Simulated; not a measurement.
ZrO2:

```
Zr O
1.0
     5.14870    0.00000    0.00000
     0.00000    5.20230    0.00000
    -0.84776    0.00000    5.25516
Zr O
4 8
Direct
  0.27620 0.46030 0.70900
  0.72380 0.96030 0.79100
  0.72380 0.53970 0.29100
  0.27620 0.03970 0.20900
  0.06940 0.16850 0.84630
  0.93060 0.66850 0.65370
  0.93060 0.83150 0.15370
  0.06940 0.33150 0.34630
  0.44900 0.74410 0.97920
  0.55100 0.24410 0.52080
  0.55100 0.25590 0.02080
  0.44900 0.75590 0.47920
```

Base run:

- Program: an electronic-structure code
- Functional: PBE
- Potentials or basis: built-in PAW
- Cutoff: 300 eV
- Density cutoff: 1200 eV
- k mesh: 5 × 5 × 5
- Occupations: fermi-dirac, width 0.05 eV
- Spin: no spin polarisation

Its results: band gap on the k mesh 3.67 eV, indirect (least direct gap 3.73 eV); pressure 5.2 GPa; largest force 0.225 eV/Å.

Question: The run is repeated on the same cell with these changes: functional from PBE to r2SCAN; cutoff from 300 eV to 500 eV (not typed: the program's choice for these potentials); spin from no spin polarisation to spin-orbit coupling, no magnetisation; potential files from those of the base run to others of the same set. What comes out?

Answer: Band gap on the k mesh 4.18 eV, indirect (least direct gap 4.23 eV); pressure 1.4 GPa; largest force 0.119 eV/Å.

Several settings changed at once, so the effect can't be laid on one alone.

Caveats: odd divisions of the mesh miss points on the zone boundary, where band edges often lie, so the gap on the mesh can be too wide (some runs); the pressure holds a Pulay correction of +26.2 GPa for the finite cutoff (some runs); the cutoff lies under the one recommended for these potentials (some runs); the PAW data sets come from PBE, with cores solved anew for the run's functional, which leaves a small shift of forces and pressure (some runs).

Wall-clock times with 12 atoms in the input: PBE single point, 7.2 s; r2SCAN band structure with spin-orbit coupling, 9.5 min. They ran on 2 threads of Arm Neoverse V2. Launch command: `dft run input.yaml --threads 2 --pin off --max-ram 5120MiB --backend cpu --events-out ev --progress --plain --runs-dir out`. This isn't a like-for-like benchmark. The hosts were shared with other jobs. The program was a development build.
